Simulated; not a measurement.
**Notes on ZrCl4**

```
CELL_PARAMETERS angstrom
6.45533 0.00000 0.00000
0.00000 7.51684 0.00000
-2.09836 0.00000 5.99198
ATOMIC_POSITIONS crystal
Cl 0.22630 0.10760 0.99780
Cl 0.77370 0.10760 0.50220
Cl 0.77370 0.89240 0.00220
Cl 0.22630 0.89240 0.49780
Zr 0.00000 0.16410 0.25000
Zr 0.00000 0.83590 0.75000
Cl 0.74480 0.36290 0.02050
Cl 0.25520 0.36290 0.47950
Cl 0.25520 0.63710 0.97950
Cl 0.74480 0.63710 0.52050
```

Level: PBE, no spin polarisation; 420 eV; 4×4×5 Γ-centred mesh; fermi-dirac occupations (width 0.1 eV); the program, fixed geometry.

Stress: The pressure is -0.2 GPa (compression positive), so with the atoms held at these fractions the cell is close to zero pressure.
Charges: Bader charges in e: Zr +2.31, Cl -0.63 to -0.53. In the mean Zr gives up most and Cl takes most.
Forces: The largest is on Cl8 (and as large on other atoms): 0.25 eV/Å, components (-0.12, -0.16, -0.15). It makes 3° with the line to a nearest neighbour, Zr5 at 2.34 Å, pointing towards it.
Contacts: Zr–Cl at 2.34 Å: least valence density 0.64 e/Å³ and ELF 0.30 there. These are pseudo-fields; inside the PAW spheres they differ from the all-electron ones.
Band edges: Within 0.7 eV of the edges, the states project mainly on Cl p (97 %) below the gap and on Zr d (77 %) and Cl p (20 %) above it.
Electronic structure: The gap is 3.53 eV, indirect (the least direct gap found is 3.57 eV).
Formation energy: -1.85 eV an atom against the elements' usual phases (free molecules for gases, crystals otherwise, with no correction for O₂ or N₂), so it is bound against them; other compounds may still compete. Relaxing would lower it.

Origin: a database entry at a rescaled volume.

Time and hardware: the run behind this (10 atoms in its input) took 2.7 min on one thread (processor not recorded). The program was a development build.
